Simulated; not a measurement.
# TaS2 (R3m): settings compared

One crystal, TaS2, is run at these levels: PBE, RPBE+D3(BJ); tasks: single point, atomic charges.

Program: an electronic-structure code. These are calculated values, not measurements. Logs are shortened: lines on timing, memory, paths and dates and some standing lists are left out, and cuts for length are marked.

**1. The structure**

The structure is trigonal, space group R3m (No. 160). Conventional cell: a = 3.338 Å, b = 3.338 Å, c = 18.985 Å, α = 90.00°, β = 90.00°, γ = 120.00°. Ta (site symmetry 3m) is surrounded by 6 S at 2.47 Å. S (site symmetry 3m) is surrounded by 3 Ta at 2.47 Å. S (site symmetry 3m) has 3 Ta at 2.47 Å as nearest neighbours.

Measurements of this composition are mostly on another form, of space group No. 194.

**2. Single point, PBE**

Input file input.yaml:

```yaml
crystal:
  lattice:
    - [1.6688130158, 0.9634896439, 6.328413583]
    - [-1.6688130158, 0.9634896439, 6.328413583]
    - [0.0, -1.9269792878, 6.328413583]
  atoms:
    - { symbol: Ta, position: [0.16674899, 0.16674899, 0.16674899] }
    - { symbol: S, position: [0.41844593, 0.41844593, 0.41844593] }
    - { symbol: S, position: [0.58180508, 0.58180508, 0.58180508] }
kpoints:
  mp_grid: { grid: [9, 9, 9] }
scf:
  occupations: { method: gaussian, width: 0.02 }
hamiltonian:
  xc: pbe
  pseudopotentials: { kind: all_electron, lapw: { basis_error: 0.002 } }
output:
  forces: true
  stress: true
  eigenvalues: true
```

Potentials or basis: all-electron LAPW, scalar-relativistic.

On the command line:

```
$ dft run input.yaml --threads 2 --pin off --max-ram 6144MiB --backend cpu --events-out ev --progress --plain --runs-dir out
```

What it wrote:

```text
Warning: RAYON_NUM_THREADS=2 ignored (pool sized by the plan → 2); use --threads N
LAPW: plane waves up to 8.034 Å⁻¹, error target 2.0e-3 eV per atom; small_component_spin mean_spin; S in spheres of 1.053 Å, 14 of its electrons in bands, Dirac shells []; Ta in spheres of 1.420 Å, 37 of its electrons in bands, Dirac shells [] (how accurate: hamiltonian.pseudopotentials.lapw.basis_error, Limitations)
Engine: dft, aarch64-unknown-linux-gnu
Pseudopotentials: kind: all_electron
Pseudopotential: Ta, LAPW, valence charge 37, lapw/all_electron/scalar/gaussian/Ta, Koelling and Harmon's equation, gaussian nucleus
Pseudopotential: S, LAPW, valence charge 14, lapw/all_electron/scalar/gaussian/S, Koelling and Harmon's equation, gaussian nucleus
Functional definition: PBE
  parameter kappa = 0.804
  parameter beta = 0.06672455060314922
  exchange = pbe_x(kappa = kappa, mu = beta*pi^2/3)
  correlation = pbe_c(beta = beta)
Crystal: 3 atoms, lattice volume = 61.052 Å³
Basis set: ecut = 245.9077803457976 eV, 551 PW (Γ), FFT grids on a1−a3, a2−a3, a3, exchange–correlation at level 2
Bands: 39, of which v1, the nominal top of the filled ones, is band 33 counted from 1 (32 counted from 0)
Symmetry: 6 space group operations
Space group: R3m (ITA 160), of the structure as read, at distance tolerance 3.9e-5 Å
k-points: 85 of 729 (time reversal used)
Non-local potential: Ta, projectors of the file, none
Non-local potential: S, projectors of the file, none
Initial density: superposition of atomic densities (chi_scale 0.1, normalization cell, long waves kept (reshape's long-wave potential 0.32 eV rms))
Initial wavefunctions: plane waves of lowest kinetic energy (no species holds an atomic orbital)
Functional: x = pbe(κ = 0.804, μ = 0.2195149727645171), c = pbe(β = 0.06672455060314922)
iter 1 solved again at ethr=2.21e-3 eV; its pass at ethr=1.00e-1 eV (dr2=1.43e0 eV) is discarded
SCF iter   1: F=—  HF=-446298.196170 eV  |F-HF|=—  |Δ(HF+E_count)|=         —  Δρ=4.24e-2  dr2=1.44e0  ethr=2.21e-3  ⟨swp⟩=2.0  Hψ=22034  notcnv=0
preconditioner: auto → LDOS  [metal: Δε(μ)=0.004 eV  Ē_g=16.226 eV  σ=0.020 eV  W_gap=0.11  n_scr=28 (ndim 8)  ℏωp=26.5 eV  f_vac=0.158  D(μ)=7.24/eV (n_scr^D=104)  β→1.0]
SCF iter   2: F=—  HF=-446297.728420 eV  |F-HF|=—  |Δ(HF+E_count)|=   4.68e-1  Δρ=2.46e-2  dr2=6.71e-1  ethr=2.21e-3  ⟨swp⟩=3.0  Hψ=11139  notcnv=0
SCF iter   3: F=—  HF=-446297.711555 eV  |F-HF|=—  |Δ(HF+E_count)|=   1.69e-2  Δρ=1.04e-2  dr2=1.15e-1  ethr=1.03e-3  ⟨swp⟩=3.0  Hψ=10142  notcnv=0
SCF iter   4: F=—  HF=-446297.665319 eV  |F-HF|=—  |Δ(HF+E_count)|=   4.62e-2  Δρ=6.97e-3  dr2=4.39e-2  ethr=1.77e-4  ⟨swp⟩=2.0  Hψ=9945  notcnv=0
SCF iter   5: F=—  HF=-446297.627352 eV  |F-HF|=—  |Δ(HF+E_count)|=         —  Δρ=2.91e-3  dr2=1.06e-2  ethr=6.75e-5  ⟨swp⟩=2.0  Hψ=9944  notcnv=0
the basis was enlarged: its passes take 2.2 MiB over the memory plan, 2 of 2 planned eigensolver slots
iter 6 solved again at ethr=1.39e-6 eV; its pass at ethr=1.63e-5 eV (dr2=9.04e-4 eV) is discarded
SCF iter   6: F=—  HF=-446297.622868 eV  |F-HF|=—  |Δ(HF+E_count)|=   4.48e-3  Δρ=8.53e-4  dr2=9.02e-4  ethr=1.39e-6  ⟨swp⟩=2.0  Hψ=16441  notcnv=0
SCF iter   7: F=—  HF=-446297.622613 eV  |F-HF|=—  |Δ(HF+E_count)|=   2.54e-4  Δρ=2.20e-4  dr2=4.20e-5  ethr=1.39e-6  ⟨swp⟩=2.0  Hψ=9394  notcnv=0
SCF iter   8: F=—  HF=-446297.622617 eV  |F-HF|=—  |Δ(HF+E_count)|=   3.22e-6  Δρ=6.36e-5  dr2=1.42e-6  ethr=6.47e-8  ⟨swp⟩=2.2  Hψ=9407  notcnv=0
SCF iter   9: F=—  HF=-446297.622617 eV  |F-HF|=—  |Δ(HF+E_count)|=   8.30e-7  Δρ=2.11e-5  dr2=2.18e-7  ethr=2.19e-9  ⟨swp⟩=3.0  Hψ=9651  notcnv=0
SCF iter  10: F=-446297.622617 eV  HF=-446297.622617 eV  |F-HF|=9.72e-9  |Δ(HF+E_count)|=   1.36e-8  Δρ=6.60e-6  dr2=1.39e-8  ethr=3.35e-10  ⟨swp⟩=2.5  Hψ=9446  notcnv=0
SCF 1 converged in 10 iterations: F = -446297.622617 eV  dr2 = 1.39e-8
SCF converged after 10 iterations
Free energy (F): -446297.622617 eV
Harris-Foulkes:  -446297.622617 eV  (|F-HF|=9.72e-9)
Internal energy: -446297.621811 eV  (E = F + TS)
E sigma→0 (E₀):  -446297.622214 eV
Entropy (-TS):   -0.000806 eV (-0.269 meV/atom)
Fermi energy:    11.193157 eV
--- Per-component energies (eV) ---
  E_band       = -4764.745565
  E_kinetic    = 495758.679714
  E_xc         = -10019.750253
  E_electrostatic = -932036.551272  (all electrons and nuclei)
  E_smearing   = -0.000806  (= −TS)
  E_closure    = 0.000000  (closes the sum)
  E_atoms      = -446276.534439  (free atoms, spherical and without spin; not in F)
  Σ components = -446297.622617   (vs F -446297.622617, Δ=0.00e0)
  Basis errors (estimates in eV, not in F): energy 9.1e-4 per atom: plane waves 8.0e-4 (4.7e-4 summed), levels above the bands 0.0e0, relativity 7.4e-8, radial functions 1.1e-4, core shells 1.6e-6; eigenvalues (radial functions only) 2.5e-6; not estimated: angular momenta, meshes, grids; target (lapw.basis_error) 2.0e-3; muffin-tin radii S 1.053 Å, Ta 1.420 Å
--- Forces (eV/Å), atoms counted from 1 ---
  atom   1  Ta     0.00000000     0.00000000     0.00115048
  atom   2  S      0.00000000     0.00000000    -0.19965878
  atom   3  S      0.00000000    -0.00000000     0.19850482
  max |Σ_I F_I| component: 3.48e-6 eV/Å
--- Stress (GPa, compression-positive) ---
        0.783919       0.000000       0.000000
        0.000000       0.783919      -0.000000
        0.000000      -0.000000       2.655161
  P = ⅓ Tr σ = 1.4077 GPa (14.077 kbar)
--- Band table (eV; the first three rows and the last of 85) ---
  k-point 0: bands = ["-205.6806", "-205.6806", "-205.6673", "-205.6606", "-205.6606", "-193.8350", "-193.8307", "-138.6194", "-138.6194", "-138.6149", "-138.6149", "-138.5862", "-138.5822", "-56.7147", "-23.2397", "-23.1275", "-23.1275", "-8.5821", "-8.5516", "-8.5482", "-8.5482", "-8.5477", "-8.5358", "-8.5358", "-2.8959", "-1.0893", "5.2466", "8.7445", "8.7445", "9.8625", "9.8625", "10.7272", "11.9909", "14.4450", "14.4450", "14.6639", "14.6639", "15.8199", "19.1719"]
  k-point 1: bands = ["-205.6806", "-205.6806", "-205.6673", "-205.6606", "-205.6606", "-193.8350", "-193.8307", "-138.6194", "-138.6194", "-138.6149", "-138.6149", "-138.5862", "-138.5822", "-56.7131", "-23.2330", "-23.1632", "-23.1357", "-8.5798", "-8.5538", "-8.5496", "-8.5473", "-8.5458", "-8.5370", "-8.5361", "-2.7239", "-1.0510", "5.4633", "8.2503", "8.8999", "9.3339", "9.5946", "10.7696", "11.9209", "14.2755", "14.5012", "14.5578", "14.8051", "16.6535", "19.8827"]
  k-point 2: bands = ["-205.6806", "-205.6806", "-205.6673", "-205.6606", "-205.6606", "-193.8350", "-193.8307", "-138.6194", "-138.6194", "-138.6149", "-138.6149", "-138.5862", "-138.5822", "-56.7092", "-23.2523", "-23.2159", "-23.1563", "-8.5741", "-8.5592", "-8.5514", "-8.5448", "-8.5425", "-8.5398", "-8.5366", "-2.2599", "-0.9472", "5.9902", "7.3012", "8.4052", "9.0469", "9.2924", "10.4941", "11.4343", "14.0656", "14.4345", "14.9597", "15.5073", "18.0969", "19.9319"]
  k-point 84: bands = ["-205.6806", "-205.6806", "-205.6673", "-205.6606", "-205.6606", "-193.8350", "-193.8307", "-138.6194", "-138.6194", "-138.6149", "-138.6149", "-138.5862", "-138.5822", "-56.7131", "-23.2330", "-23.1632", "-23.1357", "-8.5798", "-8.5538", "-8.5496", "-8.5473", "-8.5457", "-8.5370", "-8.5361", "-2.5773", "-1.3159", "6.2663", "8.2277", "8.6112", "8.8780", "9.6315", "9.9327", "12.3678", "14.4216", "14.4505", "14.6679", "14.8768", "16.9293", "20.1642"]
```

Run time: 49 s. Hardware: 2 threads of Arm Neoverse V1, shared host; peak memory 0.49 GiB.

Results:

| Item | Value |
| --- | --- |
| Free energy | -446297.6226 eV |
| Pressure | 1.4 GPa |
| Largest force | 0.200 eV/Å |
| Band gap on the k mesh | none (metal or under the smearing width) |

Forces on the atoms (eV/Å):
```
Ta   0.000  0.000  0.001
S    0.000  0.000 -0.200
S    0.000  0.000  0.199
```

**3. Single point, PBE**

input.yaml: that of step 2 with these lines changed.

```diff
@@ -12,3 +12,3 @@
 scf:
-  occupations: { method: gaussian, width: 0.02 }
+  occupations: { method: gaussian, width: 0.1 }
 hamiltonian:
```

Potentials or basis: all-electron LAPW, scalar-relativistic.

On the command line:

```
$ dft run input.yaml --threads 2 --pin off --max-ram 6144MiB --backend cpu --events-out ev --progress --plain --runs-dir out
```

It took 44 s on 2 threads of Arm Neoverse V1, shared host; peak memory 0.49 GiB.

The run converged. Its results:

- Free energy: -446297.6299 eV
- Pressure: 1.5 GPa
- Largest force: 0.189 eV/Å
- Band gap on the k mesh: none (metal or under the smearing width)

Forces in eV/Å, atoms in the order of the input:
```
Ta   0.000  0.000 -0.003
S    0.000  0.000 -0.186
S    0.000  0.000  0.189
```

Stress tensor (GPa, compression positive):
```
0.90 0.00 0.00
0.00 0.90 0.00
0.00 0.00 2.56
```

Levels at points of the mesh, in eV from the Fermi level:
```tsv
k point	band 30	band 31	band 32	band 33	band 34	band 35
(0.00, 0.00, 0.00)	-1.36	-1.36	-0.49	0.77	3.23	3.23
```

**4. Atomic charges, RPBE+D3(BJ), spin-orbit coupling, no magnetisation**

input.yaml: that of step 3 with these lines changed.

```diff
@@ -10,8 +10,12 @@
 kpoints:
-  mp_grid: { grid: [9, 9, 9] }
+  mp_grid: { grid: [7, 7, 7] }
 scf:
-  occupations: { method: gaussian, width: 0.1 }
+  occupations: { method: gaussian, width: 0.05 }
 hamiltonian:
-  xc: pbe
+  xc: rpbe
+  dispersion: d3bj
   pseudopotentials: { kind: all_electron, lapw: { basis_error: 0.002 } }
+magnetization:
+  noncollinear: true
+  spin_orbit: true
 output:
@@ -20 +24,2 @@
   eigenvalues: true
+  populations: true
```

Potentials or basis: all-electron LAPW, relativistic spinors.

On the command line:

```
$ dft run input.yaml --threads 2 --pin off --max-ram 6144MiB --backend cpu --events-out ev --progress --plain --runs-dir out
```

Wall time 2.5 min (2 threads of Arm Neoverse V1, shared host); peak memory 0.74 GiB.

The run converged. Its results:

| Property | Result |
| --- | --- |
| Free energy | -446905.0173 eV |
| Pressure | -12.5 GPa |
| Largest force | 0.312 eV/Å |
| Band gap on the k mesh | none (metal or under the smearing width) |
| Loewdin charges | Ta +0.67; S -0.20 e |

Forces in eV/Å, atoms in the order of the input:
```
Ta   0.000  0.000  0.003
S    0.000  0.000  0.308
S    0.000  0.000 -0.312
```

Stress tensor (GPa, compression positive):
```
-15.58   0.00   0.00
  0.00 -15.58   0.00
  0.00   0.00  -6.46
```

Levels at points of the mesh, in eV from the Fermi level:
```csv
k point,band 63,band 64,band 65,band 66,band 67,band 68
"(0.00, 0.00, 0.00)",-0.55,-0.55,0.79,0.79,3.13,3.13
```

Caveat: the k mesh is thin for a metal, which can move the energy by tens of meV per atom; the atomic charges don't sum to the cell's charge; pairwise dispersion overbinds metals, which lowers pressure and volume.

**5. Overview**

| task | level | potentials or basis | spin | k mesh | smearing | gap on the mesh (eV) | pressure (GPa) | largest force (eV/Å) |
| --- | --- | --- | --- | --- | --- | --- | --- | --- |
| single point | PBE | all-electron LAPW, scalar-relativistic | off | 9 × 9 × 9 | gaussian 0.02 eV | none | 1.4 | 0.20 |
| single point | PBE | all-electron LAPW, scalar-relativistic | off | 9 × 9 × 9 | gaussian 0.1 eV | none | 1.5 | 0.19 |
| atomic charges | RPBE+D3(BJ) | all-electron LAPW, relativistic spinors | SOC, no magnetisation | 7 × 7 × 7 | gaussian 0.05 eV | none | -12.5 | 0.31 |

Alike in all rows: cell as given; cutoff (eV) 246; basis error allowed 0.002 eV/atom.

Caveats: the k mesh is thin for a metal, which can move the energy by tens of meV per atom (some runs); pairwise dispersion overbinds metals, which lowers pressure and volume (some runs).

Compare energies only between runs with the same functional and basis.
